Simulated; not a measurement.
## EuCd2Sb2: relaxation of cell and atoms with PBEsol

Crystal: EuCd2Sb2.

```xyz
5
Lattice="4.7439 0.0000 0.0000 -2.3720 4.1084 0.0000 0.0000 0.0000 7.7045" Properties=species:S:1:pos:R:3 pbc="T T T"
Eu    0.0000    0.0000    0.0000
Sb    0.0000    2.7389    1.8921
Sb    2.3720    1.3695    5.8124
Cd    0.0000    2.7389    4.8900
Cd    2.3720    1.3695    2.8145
```

The cell is a database's computed one.

```json
{"Program": "unnamed code", "Task": "relaxation of cell and atoms", "Functional": "PBEsol", "Potentials or basis": "built-in PAW", "Cutoff": "420 eV (not typed: the program's choice for these potentials)", "k mesh": "7 × 7 × 4", "Occupations": "fermi-dirac, width 0.05 eV", "Spin": "collinear spin, ferromagnetic start", "Starting moments": "[7.0, 0.0, 0.0, 0.0, 0.0] μB", "Target pressure": "5 GPa", "Target pressure (GPa)": "5"}
```

| Property | Result |
| --- | --- |
| Relaxed volume | 25.98 Å³/atom |
| Relaxed cell | a = 4.582 Å, b = 4.582 Å, c = 7.144 Å, α = 90.00°, β = 90.00°, γ = 120.00° |
| Space group after relaxing (to 0.05 Å) | P-3m1 (No. 164) |
| Energy change on relaxing (the enthalpy is what falls) | +22.8 meV/atom |
| Ionic steps | 6 |
| Pressure after relaxing | 5.0 GPa |
| Largest force after relaxing | 0.003 eV/Å |
| Band gap on the k mesh | none (metal or under the smearing width) |
| Net moment | 6.97 μB per cell |
| Absolute moment | 7.12 μB per cell |
| Site moments | Eu +6.77; Sb -0.02; Cd +0.00 μB |

Forces in eV/Å, atoms in the order of the input:
```
Eu   0.000  0.000  0.000
Sb   0.000  0.000 -0.002
Sb   0.000  0.000  0.002
Cd   0.000  0.000  0.003
Cd   0.000  0.000 -0.003
```

The path:
```
step  energy change (eV)  largest force (eV/Å)  volume (Å³)
   1              0.0000                0.0179       150.16
   2              0.1104                0.3136       130.73
   3              0.1237                0.1120       129.49
   4              0.1069                0.0158       129.95
   5              0.1081                0.0034       129.91
   6              0.1140                0.0034       129.91
```

Final structure:
```
Eu Sb Cd
1.0
     4.58219    0.00000    0.00000
    -2.29109    3.96829    0.00000
     0.00000    0.00000    7.14429
Eu Sb Cd
1 2 2
Cartesian
  0.0000 0.0000 0.0000
  0.0000 2.6455 1.6729
  2.2911 1.3228 5.4714
  0.0000 2.6455 4.5585
  2.2911 1.3228 2.5858
```

Levels at points of the mesh, in eV from the Fermi level:
Spin up:
```csv
k point,band 45,band 46,band 47,band 48,band 49,band 50
"(0.00, 0.00, 0.00)",0.08,0.38,0.38,0.54,0.71,1.12
"(0.00, 0.00, -0.50)",-0.29,-0.17,-0.04,-0.04,1.13,1.13
```
Spin down:
```
            k point  band 36  band 37  band 38  band 39  band 40  band 41  band 42  band 43  band 44  band 45
 (0.00, 0.00, 0.00)    -2.18    -2.18    -0.80    -0.31    -0.31     0.32     0.81     1.63     1.63     1.66
(0.00, 0.00, -0.50)    -2.52    -1.76    -1.76    -1.13    -1.13    -0.07     1.02     1.65     1.65     3.27
```

Wall time 2.6 min on 2 threads of Arm Neoverse V1 (shared host), peak memory 0.7 GiB.

Caveat: the plane-wave basis is chosen anew once the cell has moved, so the energies of steps on either side of that aren't comparable; spin-orbit coupling is left out, which moves the levels of the heavy elements; a cell with one magnetic atom can't hold antiferromagnetic order, which such compounds often take; without U or exact exchange the f levels are misplaced, which can close gaps and shift moments and volumes; the PAW data sets come from PBE, with cores solved anew for the run's functional, which leaves a small shift of forces and pressure. The state reached can hang on the start; a lower one may exist.
